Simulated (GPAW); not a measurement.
Here is a GPAW 26.7.0 calculation.

Contents of run.py:

```python
from ase.filters import FrechetCellFilter
from ase.io import read, write
from ase.optimize import BFGS
from gpaw import GPAW, PW

atoms = read('AlN.xyz')

calc = GPAW(mode=PW(800),
            xc='RPBE',
            kpts={'size': (7, 7, 5), 'gamma': True},
            occupations={'name': 'fermi-dirac', 'width': 0.05},
            nbands=18,
            convergence={'density': 1e-05, 'forces': 0.0001},
            maxiter=150,
            txt='gpaw.txt')
atoms.calc = calc
opt = BFGS(FrechetCellFilter(atoms), trajectory='relax.traj', logfile='-')
done = opt.run(fmax=0.02, steps=60)
calc.write('gs.gpw')
write('result.traj', atoms)
print('Converged:', done)
print('Cell:', atoms.cell.cellpar().round(4))
print('Volume:', round(atoms.get_volume(), 4))
print(atoms.get_scaled_positions().round(5))
```

AlN.xyz

```xyz
4
Lattice="3.1130000000 0.0000000000 0.0000000000 -1.5565000000 2.6959370820 0.0000000000 0.0000000000 0.0000000000 4.9810000000" Properties=species:S:1:pos:R:3 pbc="T T T"
Al     1.5565000002      0.8986456939      2.4905000000
Al    -0.0000000002      1.7972913881      0.0000000000
N      1.5565000002      0.8986456939      4.3832800000
N     -0.0000000002      1.7972913881      1.8927800000
```

Potentials or basis: the program's PAW data sets (release 1.2.1) made for this functional, pw.

Command:

```console
$ OMP_NUM_THREADS=1 python run.py
```

**Question.** Estimate the relaxed cell.

**Answer.** a = 3.155 Å, b = 3.155 Å, c = 5.053 Å, α = 90.00°, β = 90.00°, γ = 120.00°.

**Question.** What does it give for the band gap on the k mesh?

**Answer.** 3.87 eV, direct.

**Question.** What does it give for the space group after relaxing (to 0.05 Å)?

**Answer.** P6_3mc (No. 186).

**Question.** Estimate the relaxed volume.

**Answer.** 10.89 Å³/atom.

Stress tensor (GPa, compression positive):
```
-0.15  0.00  0.00
 0.00 -0.15  0.00
 0.00  0.00  0.13
```

Caveat: the real-space grid changes only in steps as the cell moves. Expect the measured gap to be larger: semilocal functionals such as RPBE lack the derivative discontinuity.

Run time: the RPBE cell relaxation behind this (4 atoms in its input) took 1.8 min on one thread of Arm Neoverse V2. The host was shared, so the time is rough.
